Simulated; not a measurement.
**SO3 — electric field gradients**

The cell is an entry of the Crystallography Open Database (COD), ions relaxed with PBE at fixed cell.

Space group Pna2_1 (No. 33); a = 10.8200, b = 12.3840, c = 5.1910 Å.

| site | Wyckoff | site symmetry | x | y | z |
| --- | --- | --- | --- | --- | --- |
| S1 | 4a | 1 | 0.1245 | 0.0852 | 0.1988 |
| S5 | 4a | 1 | 0.3035 | 0.9239 | 0.0484 |
| S9 | 4a | 1 | 0.3606 | 0.1497 | 0.9911 |
| O13 | 4a | 1 | 0.0008 | 0.1040 | 0.1193 |
| O17 | 4a | 1 | 0.1670 | 0.0894 | 0.4579 |
| O21 | 4a | 1 | 0.1598 | 0.9674 | 0.0676 |
| O25 | 4a | 1 | 0.2983 | 0.8364 | 0.8725 |
| O29 | 4a | 1 | 0.3571 | 0.9195 | 0.2987 |
| O33 | 4a | 1 | 0.3634 | 0.0243 | 0.8801 |
| O37 | 4a | 1 | 0.4158 | 0.1535 | 0.2395 |
| O41 | 4a | 1 | 0.3935 | 0.2156 | 0.7784 |
| O45 | 4a | 1 | 0.2085 | 0.1633 | 0.0120 |

One atom of each set is listed.

All values are calculated (DFT, PBE, plane waves and PAW, scalar-relativistic, 420 eV cutoff, Γ-centred 2×2×5 k-points, Fermi–Dirac smearing 0.02 eV), not measured.

Conventions: |V_zz| ≥ |V_yy| ≥ |V_xx|, η = (V_xx − V_yy)/V_zz, C_Q = eQV_zz/h.

³³S: I = 3/2, Q = -69.40 mb; ¹⁷O: I = 5/2, Q = -25.58 mb. Nuclear quadrupole moments: year-2017 set (Pyykkö).

```json
{"site": "S1", "atoms": "4", "first shell": "4 O at 1.42–1.65 Å", "V_zz (10²¹ V/m²)": "-9.26", "η": "0.37", "C_Q (MHz)": "15.5"}
{"site": "S5", "atoms": "4", "first shell": "4 O at 1.42–1.65 Å", "V_zz (10²¹ V/m²)": "-9.29", "η": "0.38", "C_Q (MHz)": "15.6"}
{"site": "S9", "atoms": "4", "first shell": "4 O at 1.42–1.66 Å", "V_zz (10²¹ V/m²)": "-9.49", "η": "0.36", "C_Q (MHz)": "15.9"}
{"site": "O13", "atoms": "4", "first shell": "1 S at 1.42 Å", "V_zz (10²¹ V/m²)": "11.95", "η": "0.28", "C_Q (MHz)": "-7.39"}
{"site": "O17", "atoms": "4", "first shell": "1 S at 1.42 Å", "V_zz (10²¹ V/m²)": "11.70", "η": "0.06", "C_Q (MHz)": "-7.24"}
{"site": "O21", "atoms": "4", "first shell": "2 S at 1.65 Å, angle 122°", "V_zz (10²¹ V/m²)": "16.63", "η": "0.88", "C_Q (MHz)": "-10.3"}
{"site": "O25", "atoms": "4", "first shell": "1 S at 1.42 Å", "V_zz (10²¹ V/m²)": "11.89", "η": "0.27", "C_Q (MHz)": "-7.36"}
{"site": "O29", "atoms": "4", "first shell": "1 S at 1.42 Å", "V_zz (10²¹ V/m²)": "11.71", "η": "0.07", "C_Q (MHz)": "-7.24"}
{"site": "O33", "atoms": "4", "first shell": "2 S at 1.65–1.66 Å, angle 121°", "V_zz (10²¹ V/m²)": "16.56", "η": "0.90", "C_Q (MHz)": "-10.2"}
{"site": "O37", "atoms": "4", "first shell": "1 S at 1.42 Å", "V_zz (10²¹ V/m²)": "11.61", "η": "0.09", "C_Q (MHz)": "-7.18"}
{"site": "O41", "atoms": "4", "first shell": "1 S at 1.42 Å", "V_zz (10²¹ V/m²)": "11.92", "η": "0.30", "C_Q (MHz)": "-7.37"}
{"site": "O45", "atoms": "4", "first shell": "2 S at 1.64–1.66 Å, angle 122°", "V_zz (10²¹ V/m²)": "16.68", "η": "0.89", "C_Q (MHz)": "-10.3"}
```

At O13, O17, O25, O29, O37 and O41 V_zz points along its bond to S (within 2°) in each case.

The database positions were far from equilibrium, so the relaxed structure may not be the compound's real one.

The relaxation (7 steps) took 5.7 min of wall time (23 min of CPU time) and 3.5 GiB at its peak, on 4 threads of Arm Neoverse V2 (aarch64; 32 cores open to the job, memory cap 8.0 GiB, no GPU), a shared host with a load of 0.6 a core.
